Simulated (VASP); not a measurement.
# RbCl (Fm-3m) in VASP: vibrations by perturbation theory with LDA

Aim: the vibrations by perturbation theory of RbCl with LDA.

Everything below comes from runs of VASP 6.6.1. Logs are shortened: lines on timing, memory, paths and dates and some standing lists are left out, and cuts for length are marked.

## (1) The cell of the first run

It takes space group Fm-3m (No. 225, cubic). Conventional cell: a = 6.482 Å, b = 6.482 Å, c = 6.482 Å, α = 90.00°, β = 90.00°, γ = 90.00°. Rb (site symmetry m-3m) has 6 Cl at 3.24 Å within 4.3 Å. Within 4.3 Å of Cl (site symmetry m-3m) lie 6 Rb at 3.24 Å.

## (2) Vibrations by perturbation theory, LDA (phonons at volume x 1.050)

Input file INCAR:

```
SYSTEM = RbCl
PREC     = Accurate       ! precision mode
ENCUT    = 520            ! plane-wave cutoff, eV
EDIFF    = 1E-8           ! SCF threshold, eV
ISMEAR   = 0              ! smearing method
SIGMA    = 0.01           ! smearing width, eV
LREAL    = .FALSE.        ! projectors in reciprocal space
LASPH    = .TRUE.         ! aspherical terms in the spheres
NELM     = 80             ! most SCF steps
ALGO     = Normal         ! electronic algorithm
ISIF     = 2              ! what is computed and relaxed
LWAVE    = .FALSE.        ! write WAVECAR
LCHARG   = .FALSE.        ! write CHGCAR
IBRION   = 8              ! ionic algorithm
NSW      = 1              ! ionic steps
LEPSILON = .TRUE.         ! dielectric tensor by DFPT
```

Input file KPOINTS:

```
regular mesh
0
G
  8 8 8
  0 0 0
```

Input file POSCAR:

```
RbCl
1.0
    0.0000000000      3.2408216873      3.2408216873
    3.2408216873      0.0000000000      3.2408216873
    3.2408216873      3.2408216873      0.0000000000
Rb Cl
1 1
Direct
    0.0000000000      0.0000000000      0.0000000000
    0.5000000000      0.5000000000      0.5000000000
```

Potentials or basis: VASP PAW LDA potentials, release 64 (Rb_sv, Cl).

On the command line:

```bash
cat potpaw_LDA.64/Rb_sv/POTCAR potpaw_LDA.64/Cl/POTCAR > POTCAR
mpirun -np 1 vasp_std > vasp.out
```

OUTCAR:

```text
SYSTEM = RbCl
   PREC = Accurate
   ENCUT = 520
   EDIFF = 1E-8
   ISMEAR = 0
   LREAL = .FALSE.
   LASPH = .TRUE.
   NELM = 80
   ISIF = 2
   IBRION = 8
   NSW = 1
   LEPSILON = .TRUE.

 ion  position               nearest neighbor table
   1  0.000  0.000  0.000-   2 3.24   2 3.24   2 3.24   2 3.24   2 3.24   2 3.24
   2  0.500  0.500  0.500-   1 3.24   1 3.24   1 3.24   1 3.24   1 3.24   1 3.24

  LATTYP: Found a face centered cubic cell.
 ALAT       =     6.4816433746

  Lattice vectors:

 A1 = (   0.0000000000,   3.2408216873,   3.2408216873)
 A2 = (   3.2408216873,   0.0000000000,   3.2408216873)
 A3 = (   3.2408216873,   3.2408216873,   0.0000000000)

Analysis of symmetry for initial positions (statically):
=====================================================================
 Subroutine PRICEL returns:
 Original cell was already a primitive cell.

 Routine SETGRP: Setting up the symmetry group for a
 face centered cubic supercell.

 Subroutine GETGRP returns: Found 48 space group operations
 (whereof 48 operations were pure point group operations)
 out of a pool of 48 trial point group operations.

The static configuration has the point symmetry O_h .

Analysis of symmetry for dynamics (positions and initial velocities):
=====================================================================
 Subroutine PRICEL returns:
 Original cell was already a primitive cell.

 Routine SETGRP: Setting up the symmetry group for a
 face centered cubic supercell.

 Subroutine GETGRP returns: Found 48 space group operations
 (whereof 48 operations were pure point group operations)
 out of a pool of 48 trial point group operations.

The dynamic configuration has the point symmetry O_h .

 Subroutine INISYM returns: Found 48 space group operations
 (whereof 48 operations are pure point group operations),
 and found     1 'primitive' translations

[... 594 lines left out ...]

 MACROSCOPIC STATIC DIELECTRIC TENSOR (including local field effects in DFT)
 ------------------------------------------------------
           2.461735     0.000000     0.000000
           0.000000     2.461735     0.000000
           0.000000    -0.000000     2.461735
 ------------------------------------------------------

 PIEZOELECTRIC TENSOR (including local field effects)  for field in x, y, z        (e  Angst)
          XX          YY          ZZ          XY          YZ          ZX
  --------------------------------------------------------------------------------
  x     0.00000     0.00000     0.00000     0.00000     0.00000     0.00000
  y     0.00000     0.00000     0.00000     0.00000     0.00000     0.00000
  z     0.00000     0.00000     0.00000     0.00000     0.00000     0.00000

 PIEZOELECTRIC TENSOR (including local field effects)  for field in x, y, z        (C/m^2)
          XX          YY          ZZ          XY          YZ          ZX
  --------------------------------------------------------------------------------
  x     0.00000     0.00000     0.00000     0.00000     0.00000     0.00000
  y     0.00000     0.00000     0.00000     0.00000     0.00000     0.00000
  z     0.00000     0.00000     0.00000     0.00000     0.00000     0.00000

 BORN EFFECTIVE CHARGES (including local field effects) (in |e|, cummulative output)
 ---------------------------------------------------------------------------------
 ion    1
    1     1.15880     0.00000     0.00000
    2     0.00000     1.15880     0.00000
    3     0.00000     0.00000     1.15880
 ion    2
    1    -1.15880     0.00000     0.00000
    2     0.00000    -1.15880     0.00000
    3     0.00000     0.00000    -1.15880

 INTERNAL STRAIN TENSOR FOR ION    2 for displacements in x,y,z  (eV/Angst):
          X           Y           Z          XY          YZ          ZX
  --------------------------------------------------------------------------------
  x     0.00000     0.00000     0.00000     0.00000     0.00000     0.00000
  y     0.00000     0.00000     0.00000     0.00000     0.00000     0.00000
  z     0.00000     0.00000     0.00000     0.00000     0.00000     0.00000

 SECOND DERIVATIVES (NOT SYMMETRIZED)
 ------------------------------------
               1X          1Y          1Z          2X          2Y          2Z
  1X    -1.283759    0.000000    0.000000    1.283759    0.000000    0.000000
  1Y     0.000000   -1.283759    0.000000    0.000000    1.283759    0.000000
  1Z     0.000000    0.000000   -1.283759    0.000000    0.000000    1.283759
  2X     1.299932    0.000000    0.000000   -1.299932    0.000000    0.000000
  2Y     0.000000    1.299932    0.000000    0.000000   -1.299932    0.000000
  2Z     0.000000    0.000000    1.299932    0.000000    0.000000   -1.299932

 Eigenvectors and eigenvalues of the dynamical matrix
 ----------------------------------------------------

   1 f  =    3.554200 THz    22.331698 2PiTHz  118.555356 cm-1    14.698984 meV
             X         Y         Z           dx          dy          dz
      0.000000  0.000000  0.000000     0.000000    0.539080    0.000000
      3.240822  3.240822  3.240822     0.000000   -0.842255    0.000000
[... 21 lines left out ...]
   6 f/i=    0.010101 THz     0.063469 2PiTHz    0.336946 cm-1     0.041776 meV
             X         Y         Z           dx          dy          dz
      0.000000  0.000000  0.000000     0.000000    0.000000    0.842255
      3.240822  3.240822  3.240822     0.000000    0.000000    0.539080

--------------------------------------------------------------------------------------------------------

 MACROSCOPIC STATIC DIELECTRIC TENSOR IONIC CONTRIBUTION
 ------------------------------------------------------
           2.762899    -0.000000    -0.000000
          -0.000000     2.762899    -0.000000
          -0.000000    -0.000000     2.762899
 ------------------------------------------------------

 ELASTIC MODULI CONTR FROM IONIC RELAXATION (kBar)
 Direction    XX          YY          ZZ          XY          YZ          ZX
 --------------------------------------------------------------------------------
 XX           0.0000      0.0000      0.0000      0.0000      0.0000      0.0000
 YY           0.0000      0.0000      0.0000      0.0000      0.0000      0.0000
 ZZ           0.0000      0.0000      0.0000      0.0000      0.0000      0.0000
 XY           0.0000      0.0000      0.0000      0.0000      0.0000      0.0000
 YZ           0.0000      0.0000      0.0000      0.0000      0.0000      0.0000
 ZX           0.0000      0.0000      0.0000      0.0000      0.0000      0.0000
 --------------------------------------------------------------------------------

 PIEZOELECTRIC TENSOR IONIC CONTR  for field in x, y, z        (C/m^2)
          XX          YY          ZZ          XY          YZ          ZX
  --------------------------------------------------------------------------------
  x     0.00000     0.00000     0.00000     0.00000     0.00000     0.00000
  y     0.00000     0.00000     0.00000     0.00000     0.00000     0.00000
  z     0.00000     0.00000     0.00000     0.00000     0.00000     0.00000
```

Run time: 4.4 min. Hardware: 1 thread of Intel Xeon 6975P-C (Granite Rapids), shared host; peak memory 0.3 GiB.

What came out:

* Electronic dielectric tensor (diagonal): 2.46
* Born charges (mean of the diagonal): Rb +1.16; Cl -1.16 e
* Highest phonon frequency at Γ, LO-TO splitting left out: 119 cm⁻¹

Phonon frequencies in cm⁻¹ (negative: imaginary):
```csv
q point,frequencies
"(0.000, 0.000, 0.000)",0 0 0 119 119 119
```

Electronic dielectric tensor:
```
2.46 0.00 0.00
0.00 2.46 0.00
0.00 0.00 2.46
```

Born effective charge tensors (e):
atom 1, Rb
```
1.16 0.00 0.00
0.00 1.16 0.00
0.00 0.00 1.16
```
atom 2, Cl
```
-1.16  0.00  0.00
 0.00 -1.16  0.00
 0.00  0.00 -1.16
```

Caveat: the cell differs from its parent crystal (phonons at volume x 1.050).
